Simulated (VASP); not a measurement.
**CuI: single point with PBE**

The system is CuI.

```
I Cu
1.0
     4.09020    0.00000    0.00000
     0.00000    4.09020    0.00000
     0.00000    0.00000    6.55146
I Cu
2 2
Cartesian
  0.0000 2.0652 4.9045
  2.0843 0.0145 1.7204
  -0.0117 0.0407 0.0174
  2.0669 2.0240 -0.0190
```

The cell comes from a database or a generator and needn't be the stable form of this composition.

The cell isn't the ideal one: atoms moved at random, drawn with an rms of 0.05 Å.

```json
{"Program": "VASP 6.6.1", "Task": "single point", "Functional": "PBE", "Potentials or basis": "VASP PAW PBE potentials, release 64 (I, Cu)", "Cutoff": "520 eV", "k mesh": "7 × 7 × 4", "Occupations": "fermi-dirac, width 0.05 eV", "Spin": "no spin polarisation"}
```

```yaml
Pressure: 1.5 GPa
Largest_force: 0.326 eV/Å
Band_gap_on_the_k_mesh: 1.62 eV, direct
```

Forces in eV/Å, atoms in the order of the input:
```
I    0.105  0.068 -0.301
I   -0.122 -0.062  0.043
Cu   0.092 -0.044  0.075
Cu  -0.074  0.038  0.183
```

Stress tensor (GPa, compression positive):
```
 1.56 -0.01 -0.52
-0.01  1.22 -0.32
-0.52 -0.32  1.65
```

Levels at points of the mesh, in eV from the valence-band top:
```tsv
k point	band 16	band 17	band 18	band 19	band 20	band 21
(0.00, 0.00, 0.00)	-0.79	-0.02	0.00	1.62	3.05	3.37
(0.00, 0.00, 0.50)	-1.16	-0.30	-0.27	3.22	3.26	3.51
```

It took 5.5 min on 1 thread of Intel(R) Xeon(R) Platinum 8488C (Sapphire Rapids) (shared host), peak memory 0.37 GiB.

Caveat: spin-orbit coupling is left out, which moves the levels of the heavy elements.
